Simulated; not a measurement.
# A point defect in ZnS

All numbers below come from DFT PBE, scalar-relativistic, plane waves, PAW. Settings: 420 eV cutoff, 2×2×2 k-mesh, shifted by half a step, Gaussian smearing of 0.01 eV, collinear spin in charge -1 alone.

Host crystal, relaxed:

```
Zn S
1.0
     0.00000    2.72115    2.72115
     2.72115    0.00000    2.72115
     2.72115    2.72115    0.00000
Zn S
1 1
Direct
  0.00000 0.00000 0.00000
  0.25000 0.25000 0.25000
```

Supercell of 32 atoms, rows in host cell vectors: 1 1 -3; 1 1 1; 1 -3 1. Atoms relax at the host's cell, keeping the symmetry that the supercell leaves at the site. The cell is small, so energies carry finite-size errors of tenths of an eV. The host's Kohn–Sham gap is 2.02 eV. Atoms are taken from and returned to the elements' standard states. Charged cells are corrected for image charges with the computed static dielectric tensor (mean 9.4) and aligned with the host's potential at far atoms (alignment terms reach 0.30 eV). No band-filling term is added, and the Fermi level counts from the host's valence band top.

The defect is an interstitial at (0.500, 0.500, 0.500) of the host cell.

```json
{"charge": "0", "E_f at the valence band top (eV)": "3.85", "over the neutral state (eV)": "0.00", "moment (μB)": "0.00", "largest move (Å)": "0.18", "atoms near the site": "4 S at 2.54 Å, 6 Zn at 2.62 Å"}
{"charge": "-1", "E_f at the valence band top (eV)": "4.41", "over the neutral state (eV)": "0.56", "moment (μB)": "1.00", "largest move (Å)": "0.26", "atoms near the site": "6 Zn at 2.52 Å, 4 S at 2.62 Å"}
{"charge": "-2", "E_f at the valence band top (eV)": "5.73", "over the neutral state (eV)": "1.88", "moment (μB)": "0.00", "largest move (Å)": "0.35", "atoms near the site": "6 Zn at 2.38 Å, 4 S at 2.71 Å"}
```

Among the charges computed the stable one is 0 at the valence band top, changing to -1 at 0.56 eV, changing to -2 at 1.32 eV. In charge 0, -1 the cell has partly filled bands: a level of the defect may be part filled, the carrier may sit in the host's bands, or levels may cross between the k points, so transitions that involve it are doubtful. Other sites of the defect weren't tried.

(1) Which element is it? Judge by the nearest distance in charge 0 and covalent radii.
A. H
B. O
C. Cs

Results:

(1) B. The nearest neighbour is S at 2.54 Å, and the summed covalent radii with S are 3.49 Å for Cs, 1.36 Å for H, 1.71 Å for O, so O fits best. Bonds can miss such sums by a tenth of an ångström or more.

Timing: 7 of the runs behind this (inputs of 2 to 33 atoms) took 10 s to 2.6 min of wall time each (median 39 s), on 1 to 10 threads of Arm Neoverse V1 or Intel Xeon Platinum 8259CL (Skylake/Cascade Lake), where recorded. Among them: PBE single point (32 atoms), 16 s on 4 threads; PBE relaxation (3 runs, 33 atoms), 70 s to 2.6 min each on 4 threads. Launch command of the longest: `dft run input.yaml --threads 4 --pin off --max-ram 6144MiB --backend cpu --events-out ev --progress --plain --runs-dir out`. This isn't a like-for-like benchmark. Some machines were shared with other jobs. The program was a development build.
